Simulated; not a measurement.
**Pb: the effect of target pressure**

Pb:

```
Pb
1.0
     0.00000    3.43900    3.43900
     3.43900    0.00000    3.43900
     3.43900    3.43900    0.00000
Pb
2
Direct
  0.25000 0.25000 0.25000
  0.00000 0.00000 0.00000
```

This isn't the form of Pb at room conditions, which is fcc.

Alike in all runs:

```yaml
Program: an electronic-structure code
Task: relaxation of cell and atoms
Functional: PBEsol
Potentials_or_basis: all-electron LAPW, scalar-relativistic
Basis_error_allowed: 0.001 eV/atom
k_mesh: 7 × 7 × 7
Occupations: fermi-dirac, width 0.05 eV
Spin: no spin polarisation
```

Each run relaxes the cell or the atoms first.

```tsv
target pressure	relaxed volume (Å³/atom)
0 GPa	?
5 GPa	36.53
10 GPa	33.74
20 GPa	30.27
30 GPa	28.06
```

**Question.** What does the run with target pressure 0 GPa give?

**Answer.** Relaxed volume 41.27 Å³/atom.

Worked out: In Murnaghan's law V^(-B') rises as a straight line in P. The other rows fit best with B' = 4.0, V0 = 41.08 Å³/atom and B0 = 33 GPa, which gives 41.08 Å³/atom at 0 GPa, against the run's 41.27.

Caveats: the volume moved by over 15 % (some runs).

Time and hardware: 5 timed runs behind this (PBEsol cell relaxation; inputs of 2 atoms) needed 44 to 78 s of wall time each (median 63 s), on one thread of Intel Xeon at 2.5 GHz (Skylake/Cascade Lake). The hosts were shared with other jobs. The program was a development build.
